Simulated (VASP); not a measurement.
A run of VASP 6.6.1 is set up as follows.

Contents of INCAR:

```
SYSTEM = ZrO2
PREC = Accurate ; ENCUT = 600
EDIFF = 1E-6 ; ISMEAR = -1
SIGMA = 0.05 ; LREAL = .False.
LASPH = .True. ; NELM = 60
ALGO = Normal ; ISIF = 3
LWAVE = .False. ; LCHARG = .False.
GGA = RE ; IBRION = 2
NSW = 40 ; EDIFFG = -0.005
```

KPOINTS

```
regular mesh
0
Gamma
  4 4 4
  0 0 0
```

Contents of POSCAR:

```
ZrO2
1.0
    5.1487000000      0.0000000000      0.0000000000
    0.0000000000      5.2023000000      0.0000000000
   -0.8477618041      0.0000000000      5.2551587544
Zr O
4 8
Direct
    0.2762000000      0.4603000000      0.7090000000
    0.7238000000      0.9603000000      0.7910000000
    0.7238000000      0.5397000000      0.2910000000
    0.2762000000      0.0397000000      0.2090000000
    0.0694000000      0.1685000000      0.8463000000
    0.9306000000      0.6685000000      0.6537000000
    0.9306000000      0.8315000000      0.1537000000
    0.0694000000      0.3315000000      0.3463000000
    0.4490000000      0.7441000000      0.9792000000
    0.5510000000      0.2441000000      0.5208000000
    0.5510000000      0.2559000000      0.0208000000
    0.4490000000      0.7559000000      0.4792000000
```

Potentials or basis: VASP PAW PBE potentials, release 64 (Zr_sv, O).

Run with:

```sh
$ cat potpaw_PBE.64/Zr_sv/POTCAR potpaw_PBE.64/O/POTCAR > POTCAR
$ mpirun -np 1 vasp_std > vasp.out
```

(1) Predict the relaxed volume.

(2) Predict the band gap on the k mesh.

(3) Estimate the space group after relaxing (to 0.05 Å).

## Answers

(1) 12.21 Å³/atom.

(2) 3.68 eV, indirect (least direct gap 3.74 eV).

(3) P2_1/c (No. 14).

Caveat: the PAW data sets were made with another functional, which shifts forces and pressure a little.

Time and hardware: the revPBE cell relaxation behind this (12 atoms in its input) took 48 min on one MPI rank of AMD EPYC 9R45 (Zen 5). The host was shared with other jobs, which can slow a run.
